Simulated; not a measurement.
Level of theory: DFT PBE, scalar-relativistic, plane waves, PAW. All cells share a 420 eV cutoff and Γ-centred k meshes spaced at most about 0.3 Å⁻¹ (about 0.25 or finer for metals, 2π included). No spin polarisation in the final relaxations.

These are static total energies at zero pressure. Lower structures may exist.

Question: Order these relaxed structures of Hf3AlN by energy, lowest first, with the energy over the lowest of them.
A.

```cif
data_structure
_symmetry_space_group_name_H-M 'P4/mmm'
_symmetry_Int_Tables_number 123
_cell_length_a 3.0637
_cell_length_b 3.0637
_cell_length_c 10.2213
_cell_angle_alpha 90.000
_cell_angle_beta 90.000
_cell_angle_gamma 90.000
_cell_volume 95.94
loop_
_atom_site_label
_atom_site_type_symbol
_atom_site_symmetry_multiplicity
_atom_site_Wyckoff_symbol
_atom_site_fract_x
_atom_site_fract_y
_atom_site_fract_z
_atom_site_occupancy
Hf1 Hf 2 g 0.00000 0.00000 0.81067 1
Hf2 Hf 1 b 0.00000 0.00000 0.50000 1
Al1 Al 1 c 0.50000 0.50000 0.00000 1
N1 N 1 d 0.50000 0.50000 0.50000 1
```

B.

```cif
data_structure
_symmetry_space_group_name_H-M 'Cmcm'
_symmetry_Int_Tables_number 63
_cell_length_a 3.3216
_cell_length_b 11.4026
_cell_length_c 8.8966
_cell_angle_alpha 90.000
_cell_angle_beta 90.000
_cell_angle_gamma 90.000
_cell_volume 336.95
loop_
_atom_site_label
_atom_site_type_symbol
_atom_site_symmetry_multiplicity
_atom_site_Wyckoff_symbol
_atom_site_fract_x
_atom_site_fract_y
_atom_site_fract_z
_atom_site_occupancy
Hf1 Hf 8 f 0.50000 0.37152 0.45792 1
Hf2 Hf 4 c 0.50000 0.04291 0.25000 1
Al1 Al 4 c 0.00000 0.24691 0.25000 1
N1 N 4 b 0.50000 0.00000 0.50000 1
```

C.

```cif
data_structure
_symmetry_space_group_name_H-M 'P-6m2'
_symmetry_Int_Tables_number 187
_cell_length_a 5.9123
_cell_length_b 5.9123
_cell_length_c 2.9404
_cell_angle_alpha 90.000
_cell_angle_beta 90.000
_cell_angle_gamma 120.000
_cell_volume 89.01
loop_
_atom_site_label
_atom_site_type_symbol
_atom_site_symmetry_multiplicity
_atom_site_Wyckoff_symbol
_atom_site_fract_x
_atom_site_fract_y
_atom_site_fract_z
_atom_site_occupancy
Hf1 Hf 3 j 0.49972 0.50028 0.00000 1
Al1 Al 1 b 0.00000 0.00000 0.50000 1
N1 N 1 d 0.33333 0.66667 0.50000 1
```

Answer: B (0 meV/atom), C (595 meV/atom), A (685 meV/atom). Forms: B Cmcm; C P-6m2; A P4/mmm. Counting Al or Hf atoms around N (for each partner element, those within 1.25 times its shortest distance or 1.15 times the sum of covalent radii, where it is the nearest in units of that sum or under 1.3): B has N 6; C has N 6; A has N 4.

These runs have no spin–orbit coupling, which can matter for Hf. The Cmcm cell at 16.8 Å³/atom was relaxed from a Materials Project cell. Cells relaxed within their symmetry can be saddle points. Some types were kept out of the candidates beforehand, so the set may lack a known form.

Timing: 3 of the runs behind this (PBE cell relaxation; inputs of 5 to 10 atoms) needed 1.9 to 19 min of wall time each, on one thread of Arm Neoverse V2. Launch command: `dft run input.yaml --threads 1 --pin off --max-ram 2560MiB --backend cpu --events-out ev --progress --plain --runs-dir out`. The hosts were shared with other jobs. The program was a development build.
